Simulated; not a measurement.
**SO₂: gradients before and after relaxing the atoms**

Start: a structure deposited in the COD, taken as it stands.

Space group Aea2 (No. 41); a = 6.0700, b = 5.9400, c = 6.1400 Å.

| site | Wyckoff | site symmetry | x | y | z |
| --- | --- | --- | --- | --- | --- |
| S | 4a | ..2 | 0.0000 | 0.0000 | 0.0000 |
| O | 8b | 1 | 0.1400 | 0.6500 | 0.6180 |

One atom of each set is listed; the run and its k-mesh use a cell of 6 atoms with edges of 6.07, 4.27, 4.27 Å.

All values are calculated (DFT, r2SCAN, plane waves and PAW, scalar-relativistic, 500 eV cutoff, Γ-centred 6×8×8 k-points, Fermi–Dirac smearing 0.01 eV), not measured.

The largest force at the start is 1.3 eV/Å. Relaxing the ions at fixed cell moves them by 0.021 Å at most (atom 1, S) and 0.015 Å rms.

```
site  moved (Å)         first shell before          first shell after  V_zz before (10²¹ V/m²)  η before
   S      0.021  2 O at 1.43 Å, angle 119°  2 O at 1.44 Å, angle 117°                   -16.31      0.76
   O      0.011              1 S at 1.43 Å              1 S at 1.44 Å                   -10.83      0.19
```

(1) What are V_zz and η after the relaxation?

Results:

(1) 

```
site  V_zz after  η after  change of V_zz
   S      -16.45     0.68           -0.14
   O      -11.19     0.13           -0.36
```

The largest change of V_zz is on O, from -10.83 to -11.19. In per cent, |V_zz| changes by +1 on S, +3 on O (all sites that start above 0.5).

Of two timed runs behind this (inputs of 6 atoms), the shorter took 71 s of wall time and the longer 4.4 min, on one thread of Arm Neoverse V1. Launch command: `dft run input.yaml --threads 1 --pin off --max-ram 3072MiB --backend cpu --events-out ev --progress --plain --runs-dir out`. The hosts were shared, and the program was a development build.
